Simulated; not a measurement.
# Ni: a scan of SCF settings

System: Ni, an experimental structure (space group Fm-3m); the cell holds 1 atom. The computed pressure is over 10 GPa in size, so the cell is far from the computed equilibrium volume. Source: COD entry 9012985; it may be a high-temperature, high-pressure or metastable form.

```xyz
1
Lattice="0.0000 1.7675 1.7675 1.7675 0.0000 1.7675 1.7675 1.7675 0.0000" Properties=species:S:1:pos:R:3 pbc="T T T"
Ni    0.0000    0.0000    0.0000
```

Site labels below count the atoms in this order, from 1.

Theory: DFT, LDA, PAW, plane waves, scalar-relativistic in a development build ahead of 0.2.0.

```yaml
Plane-wave_cutoff: 420 eV
k-point_mesh: 12×12×12 (Γ-centred)
Occupations: Fermi–Dirac smearing, 0.1 eV
Spin: collinear, starting moments Ni1 2.00 μB
```

Moments by site are taken inside atomic spheres; the rest lies between them.

The starting density is a sum of atomic densities. β is the mixing step of the charge; the magnetisation has a step of its own, which the program sets unless it is named.

A small moment in a metal is sensitive to the mesh and the smearing. With one magnetic atom in the cell its copies can only be parallel; orders in a larger cell may lie lower. Only one magnetic start was run, with no search, so the state need not be the lowest.

Launched as:
```sh
dft run input.yaml --threads 2 --pin off --max-ram 5120MiB --backend cpu --events-out ev --progress --plain --runs-dir out
```

Machine: 2 threads of Arm Neoverse V2 (shared host).

Each row changes the named settings. The search for lower states is off throughout, and rows that name a mixer don't switch to direct minimisation unless they say so. “A, then B” is a new run with the settings A changed by B. Counts include iterations that the program adds to test a close or to solve more bands, and some failed runs stop two short of their limit.

```csv
settings,iteration limit,outcome,wall time (s),result against the default run
default SCF settings,default,converged in 10 iterations,1.1,reference
unknown mixer pulay2,default,input refused,0.02,"YAML parse error: error: line 20 column 24: unknown variant `pulay2`, expected one of auto, anderson, broyden, msr1 [...]"
"Fermi–Dirac width 0.001 eV, no switch to direct minimisation",70,converged in 13 iterations,1.2,"free energy shifted by +31.2 meV/atom, zero-width estimate shifted by +1.9 meV/atom, moments Ni1 0.72 μB against Ni1 0.64"
cutoff 60 eV,70,input refused,0.1,"inconsistent input (basis.ecutwfc, kpoints): the smallest per-k basis holds n_pw = 6 plane waves (k-point 42, counted from 0 among those solved) but the deck needs at least 10 band(s) per channel, [...]"
1 band beyond the filled ones,70,converged in 10 iterations,1.1,the same free energy
"Gaussian smearing, width 0.3 eV",70,converged in 9 iterations,0.98,"free energy shifted by -11.2 meV/atom, zero-width estimate shifted by -0.8 meV/atom, pressure -18.8 GPa against -19.0"
fixed occupations,70,input refused,0.09,"inconsistent input (scf.occupations.method, magnetization): a σ = 0 step fill (method: fixed, or a smearing width below the step floor) with no hard lock on the total moment puts the same N_el/2 bands in each spin channel, [...]"
"fixed occupations, then Fermi–Dirac smearing of 0.1 eV",70,converged in 10 iterations,1,the same free energy
cutoff in an unknown unit,default,input refused,0.02,YAML parse error: error: line 14 column 12: unknown unit factor `ev/atom` [...]
"Broyden, β 0.7, history 8, no preconditioner",70,converged in 14 iterations,1.2,the same free energy
"Anderson, β 0.02, history 2, no preconditioner",70,not converged after 70 iterations,3.2,slow
"Anderson, β 0.02, history 2, no preconditioner, then Kerker preconditioner added",70,not converged after 70 iterations,3,stalls
"Anderson, β 0.02, history 2, no preconditioner, then iteration limit raised to 200",200,converged in 166 iterations,8.4,the same free energy
"Anderson, β 0.02, history 2, no preconditioner, then β raised to 0.5",70,converged in 28 iterations,2,the same free energy
```

With the default settings (MSR1 mixing, preconditioner none) the run converges, spin-polarised, site moments Ni1 0.64 μB, total 0.61 μB per cell, no gap on the k-mesh. At the default threshold and band count the same state takes 10 iterations at best (“default SCF settings”) and 166 at worst (“Anderson, β 0.02, history 2, no preconditioner, then iteration limit raised to 200”). 6 of 14 runs gave no result.
